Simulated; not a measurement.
KCuSe: projected DOS by orbital

```
CELL_PARAMETERS angstrom
4.18000 0.00000 0.00000
-2.09000 3.61999 0.00000
0.00000 0.00000 9.54000
ATOMIC_POSITIONS crystal
K 0.00000 0.00000 0.00000
K 0.00000 0.00000 0.50000
Cu 0.33333 0.66667 0.75000
Cu 0.66667 0.33333 0.25000
Se 0.33333 0.66667 0.25000
Se 0.66667 0.33333 0.75000
```

Atoms are numbered in the order listed.

The cell is COD entry 7221372, as deposited and not checked against the literature; nothing was relaxed.

Level of theory: DFT, PBE, all-electron LAPW, scalar-relativistic.

Sampling and basis: a Γ-centred 8×8×3 k mesh, Fermi–Dirac smearing of 0.03 eV, basis error target 1 meV/atom, no spin polarisation.

States per eV for one atom of each kind, in 0.4 eV bins named by their centres, from the valence-band top, projected on a minimal set of Löwdin-orthogonalised atomic shells; orbitals are real harmonics on the Cartesian axes, equal curves share a column, and empty bins are left out, as is all above 5.5 eV, near the top of the computed bands.

Cu3 3d:

```
# E all dz2 dxz=dyz dx2-y2=dxy
-13.0 0.09 0.02 0.00 0.04
-5.4 0.06 0.04 0.00 0.01
-5.0 0.31 0.11 0.00 0.10
-4.6 0.28 0.02 0.00 0.13
-4.2 0.45 0.00 0.00 0.22
-3.8 1.61 0.02 0.06 0.74
-3.4 1.77 0.04 0.85 0.01
-3.0 0.07 0.01 0.03 0.00
-2.6 9.27 2.73 2.56 0.71
-2.2 4.87 1.83 0.44 1.08
-1.8 2.48 0.03 0.43 0.80
-1.4 2.37 0.01 0.59 0.58
-1.0 0.53 0.00 0.00 0.27
-0.6 0.31 0.00 0.00 0.15
-0.2 0.13 0.00 0.00 0.06
1.0 0.01 0.00 0.00 0.00
1.4 0.01 0.01 0.00 0.00
1.8 0.03 0.02 0.00 0.00
2.2 0.05 0.02 0.00 0.01
2.6 0.04 0.02 0.00 0.01
3.0 0.04 0.02 0.00 0.01
3.4 0.02 0.01 0.00 0.00
3.8 0.01 0.01 0.00 0.00
4.2 0.01 0.00 0.00 0.00
4.6 0.01 0.00 0.00 0.01
5.0 0.02 0.00 0.00 0.01
5.4 0.01 0.00 0.00 0.00
```

Se5 4p:

```
# E all pz px=py
-5.4 0.60 0.00 0.30
-5.0 1.66 0.00 0.83
-4.6 0.52 0.01 0.26
-4.2 0.55 0.00 0.27
-3.8 3.17 0.42 1.38
-3.4 2.17 2.14 0.02
-3.0 0.15 0.15 0.00
-2.6 0.04 0.01 0.02
-2.2 0.36 0.19 0.08
-1.8 0.92 0.51 0.20
-1.4 1.64 1.04 0.30
-1.0 0.38 0.00 0.19
-0.6 0.29 0.00 0.14
-0.2 0.14 0.00 0.07
1.0 0.01 0.00 0.01
1.4 0.04 0.01 0.02
1.8 0.12 0.03 0.04
2.2 0.27 0.06 0.10
2.6 0.24 0.04 0.10
3.0 0.33 0.10 0.12
3.4 0.19 0.07 0.06
3.8 0.10 0.02 0.04
4.2 0.03 0.01 0.01
4.6 0.04 0.00 0.02
5.0 0.05 0.00 0.02
5.4 0.05 0.00 0.02
```

K1 4s:

```
# E all
-13.4 0.04
-13.0 0.11
-5.4 0.03
-5.0 0.04
-4.6 0.02
-4.2 0.01
-3.8 0.16
-3.4 0.11
-3.0 0.01
-2.6 0.08
-2.2 0.04
-1.8 0.06
-1.4 0.03
0.6 0.01
1.0 0.02
1.4 0.07
1.8 0.45
2.2 0.47
2.6 0.31
3.0 0.42
3.4 0.18
3.8 0.06
4.2 0.10
4.6 0.19
5.0 0.28
5.4 0.24
```

Cu3 4s:

```
# E all
-13.4 0.03
-13.0 0.21
-5.4 0.22
-5.0 0.58
-4.6 0.09
-4.2 0.02
-3.8 0.02
-2.6 0.05
-2.2 0.29
-1.8 0.06
-1.4 0.06
-1.0 0.04
-0.6 0.01
0.6 0.01
1.0 0.02
1.4 0.05
1.8 0.11
2.2 0.35
2.6 0.44
3.0 0.59
3.4 0.24
3.8 0.15
4.2 0.06
4.6 0.05
5.0 0.07
5.4 0.09
```

Se5 4s:

```
# E all
-13.4 0.22
-13.0 3.72
-5.4 0.01
-5.0 0.03
-4.6 0.02
-2.6 0.01
-2.2 0.05
-1.8 0.04
-1.4 0.03
-1.0 0.02
-0.6 0.01
0.6 0.01
1.0 0.02
1.4 0.04
1.8 0.07
2.2 0.09
2.6 0.07
3.0 0.05
3.4 0.01
4.2 0.01
4.6 0.01
5.0 0.01
```

Run time: the run behind this (6 atoms in its input) needed 25 s of wall time on 2 threads (processor not recorded). The program was a development build.
